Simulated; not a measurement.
# LaNbO4 (I4_1/a): equation of state

One table from this session's results is given with a row withheld; the runs are named, their logs left out.

Method: DFT PBE, scalar-relativistic, plane waves, PAW.

2 further runs of the same task are left out: 2 that didn't finish.

## The structure to begin with

It takes space group I4_1/a (No. 88, tetragonal). The conventional cell has a = 5.432 Å, b = 5.432 Å, c = 11.740 Å, α = 90.00°, β = 90.00°, γ = 90.00°. Around La (site symmetry -4) lie 8 O at 2.52 to 2.53 Å. Nb (site symmetry -4) is surrounded by 4 O at 1.87 to 1.88 Å. O (site symmetry 1) has 1 Nb at 1.87 Å and 2 La at 2.52 to 2.53 Å as nearest neighbours.

Coordinates:

```cif
data_structure
_symmetry_space_group_name_H-M 'P 1'
_symmetry_Int_Tables_number 1
_cell_length_a 7.0142
_cell_length_b 7.0142
_cell_length_c 5.4302
_cell_angle_alpha 112.755
_cell_angle_beta 112.755
_cell_angle_gamma 113.619
_cell_volume 173.22
loop_
_atom_site_label
_atom_site_type_symbol
_atom_site_fract_x
_atom_site_fract_y
_atom_site_fract_z
_atom_site_occupancy
La1 La 0.62504 0.37496 0.75000 1
La2 La 0.37496 0.62504 0.25000 1
Nb1 Nb 0.12478 0.87522 0.75000 1
Nb2 Nb 0.87522 0.12478 0.25000 1
O1 O 0.36785 0.94800 0.66220 1
O2 O 0.05200 0.63215 0.83780 1
O3 O 0.63215 0.05200 0.33780 1
O4 O 0.94800 0.36785 0.16220 1
O5 O 0.28566 0.20581 0.15409 1
O6 O 0.79419 0.71434 0.34591 1
O7 O 0.71434 0.79419 0.84591 1
O8 O 0.20581 0.28566 0.65409 1
```

An earlier run at PBE left this cell at 14.435 Å³/atom and 0.00 GPa (6×6×6 mesh).

Volume factors to run: 0.980, 1.020, 0.960, 1.040, 1.070, 1.100, 0.945.

Set-up of the first run:

File input.yaml:

```yaml
crystal:
  lattice:
    - [3.8117005088, -5.8304885034, -0.1313262674]
    - [3.8117005088, 5.8304885034, -0.1313262674]
    - [-3.6773049416, 0.0, 3.9458249483]
  atoms:
    - { symbol: La, position: [0.6250373608, 0.3749626392, 0.75] }
    - { symbol: La, position: [0.3749626392, 0.6250373608, 0.25] }
    - { symbol: Nb, position: [0.1247810228, 0.8752189772, 0.75] }
    - { symbol: Nb, position: [0.8752189772, 0.1247810228, 0.25] }
    - { symbol: O, position: [0.367853745, 0.9479973419, 0.6622007214] }
    - { symbol: O, position: [0.0520026581, 0.632146255, 0.8377992786] }
    - { symbol: O, position: [0.632146255, 0.0520026581, 0.3377992786] }
    - { symbol: O, position: [0.9479973419, 0.367853745, 0.1622007214] }
    - { symbol: O, position: [0.2856598023, 0.205809337, 0.1540922269] }
    - { symbol: O, position: [0.794190663, 0.7143401977, 0.3459077731] }
    - { symbol: O, position: [0.7143401977, 0.794190663, 0.8459077731] }
    - { symbol: O, position: [0.205809337, 0.2856598023, 0.6540922269] }
basis:
  ecutwfc: 420
  ecutrho_ratio: 4
kpoints:
  mp_grid: { grid: [6, 6, 6] }
hamiltonian:
  xc: pbe
scf:
  occupations: { method: gaussian, width: 0.05 }
output:
  forces: true
  stress: true
  eigenvalues: true
relax:
  f_tol: 0.01
  max_steps: 40
  cell: { stress_tol: 0.1, fix: [volume] }
```

The run is started by

```
dft run input.yaml --threads 4 --pin off --max-ram 8192MiB --backend cpu --events-out ev --progress --plain --runs-dir out
```

Steps of the session up to this table: At 0.980 of the relaxed volume; Volume × 1.020; Volume × 0.960; Volume × 1.040; At 1.070 of the relaxed volume; At 1.100 of the relaxed volume; Scaling the volume by 0.945.

One table of the session follows, with a row left open; its other results are not shown here.

| volume (Å³/atom) | energy (meV/atom) | pressure (GPa) | gap (eV) |
| --- | --- | --- | --- |
| 13.641 | 16.08 | 6.74 | 4.16 |
| 13.857 | ? | ? | ? |
| 14.146 | 2.03 | 2.27 | 4.17 |
| 14.435 | 0.00 | 0.00 | 4.15 |
| 14.723 | 1.93 | -2.07 | 4.14 |
| 15.012 | 7.39 | -3.97 | 4.12 |
| 15.445 | 21.56 | -6.47 | 4.08 |
| 15.878 | 42.02 | -8.61 | 4.02 |

Estimate the missing values for volume (Å³/atom) = 13.857.

Worked estimate for «energy (meV/atom)». A straight line through the neighbours (13.641, 16.08) and (14.146, 2.03) gives 16.08 + (2.03 − 16.08) × (13.857 − 13.641) / (14.146 − 13.641) = 10.07; a parabola fitted to 3 rows on both sides gives 8.44.

The run gave: energy (meV/atom): 8.35; pressure (GPa): 4.77; gap (eV): 4.17. In «energy (meV/atom)» the line misses by +1.72 and the parabola by +0.09.

volume (Å³/atom), energy (meV/atom) and a bar:
```
    13.64       16.1 ###########
    13.86        8.3 ######
    14.15        2.0 #
    14.43        0.0 
    14.72        1.9 #
    15.01        7.4 #####
    15.45       21.6 ###############
    15.88       42.0 ##############################
```

Wall-clock times with 12 atoms in the input, where recorded: PBE fixed-volume relaxation (7 runs), 51 to 76 s each; PBE single point, 69 s. They ran on 4 threads of Arm Neoverse V1. This isn't a like-for-like benchmark. The hosts were shared, and the program was a development build.
